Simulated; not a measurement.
## CsCl: energy along a strain

CsCl, Fm-3m, a = 7.020 Å (as given, not relaxed at this level: -1.7 GPa). This isn't the usual stable structure of the compound. The program: LDA, PAW, 420 eV, Γ-centred 6×6×6 mesh on 2 atoms, Gaussian smearing 0.05 eV; no spin polarisation. Cell vectors (Å): 0.000 3.510 3.510; 3.510 0.000 3.510; 3.510 3.510 0.000. The cell is strained by x per cent times the pattern (1 -1 0 0 0 0) in the order xx yy zz yz xz xy (engineering shears), with fractional coordinates held. y is the free energy over the start, V0 = 43.244 Å³/atom. Symmetry makes y even in x.

```
x (%) y (meV/atom)
-6.00             ?
-3.00          4.14
 0.00          0.00
 0.75          0.25
 1.50          1.02
 2.25          2.31
 3.75          6.56
 4.50          9.61
 5.25         13.33
```

**Question.** Fit y = c2 x² + c4 x⁴ to the other rows, get the stiffness along the pattern, and predict the missing energy.

**Answer.** Least squares on the rows shown. y = 0.44902 x² + 0.0012561 x⁴. The clamped-ion stiffness p·C·p = 2 × 4.490 eV × 160.2 / 43.244 Å³ = 33 GPa (second derivative at the start, which stands under stress). At x = -6.00 the fit asked for gives 17.79 meV/atom. The run gave 17.79 meV/atom, the same to the digits shown.

Cost: 9 of the runs behind this (LDA single point; inputs of 2 atoms) took 2.2 to 3.3 s of wall time each (median 2.6 s), on one thread of Arm Neoverse N1 or Arm Neoverse V2. Launch command: `dft run input.yaml --threads 1 --pin off --max-ram 2560MiB --backend cpu --events-out ev --progress --plain --runs-dir out`. The hosts were shared with other jobs. The program was a development build.
